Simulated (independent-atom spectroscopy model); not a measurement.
LiBr: photoelectron survey

Material: LiBr, density 2.904 g/cm³ (from a DFT-relaxed cell). Simulated without chemical shifts from Dirac-Slater cross sections, dipole angular factors and TPP-2M paths; analyser transmission is flat. The TPP-2M gap parameter is set to 0, which shortens the paths if the solid is an insulator. Listed are full shells bound by more than 14 eV, with kinetic energy above 150 eV and area above 1 % of the strongest (a doublet is listed only if both partners pass the cuts on binding and kinetic energy, and then whole if its stronger partner passes 1 %); Auger lines and the 2s levels of N, O and F are left out, and shallow levels are bands in real solids.

Conditions: photon energy 1253.6 eV, 45° between source and analyser.

```
binding energy (eV)  assignment  relative intensity
               27.0       Br 4s                 5.6
               54.7       Li 1s                 2.1
               69.0    Br 3d5/2                70.9
               70.0    Br 3d3/2                48.5
              182.0    Br 3p3/2               100.0
              189.0    Br 3p1/2                51.4
              257.0       Br 3s                39.1
```
